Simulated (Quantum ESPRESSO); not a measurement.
NbAgO3:

```
Ag Nb O
1.0
     4.02399    0.00000    0.00000
     0.00000    4.02399    0.00000
     0.00000    0.00000    4.02399
Ag Nb O
1 1 3
Direct
  0.50000 0.50000 0.50000
  0.00000 0.00000 0.00000
  0.00000 0.00000 0.50000
  0.00000 0.50000 0.00000
  0.50000 0.00000 0.00000
```

The cell comes from a database or a generator and needn't be the stable form of this composition.

Base run:

```yaml
Program: Quantum ESPRESSO 7.5
Functional: LDA
Potentials_or_basis: GBRV 1.5 LDA
Cutoff: 762 eV
Density_cutoff: 6095 eV
k_mesh: 7 × 7 × 7
Occupations: fermi-dirac, width 0.05 eV
Spin: no spin polarisation
```

Its results: band gap on the k mesh 1.39 eV, indirect (least direct gap 1.56 eV); pressure -15.0 GPa.

Problem. The run is repeated on the same cell with these changes: functional from LDA to PBEsol; potentials or basis from GBRV 1.5 LDA to GBRV 1.5 PBEsol. What comes out?

Solution. Band gap on the k mesh 1.41 eV, indirect (least direct gap 1.58 eV); pressure -10.4 GPa.

Caveats: so large a pressure means that the cell lies far from this level's equilibrium, or that cutoff or potentials fall short (some runs).

A k mesh can miss the band edges.

Wall times with 5 atoms in the input: LDA band structure, 44 s; PBEsol band structure, 46 s. They ran on 2 MPI ranks of Intel Xeon 6975P-C (Granite Rapids). Each time covers all that its run computed. The hosts were shared with other jobs.
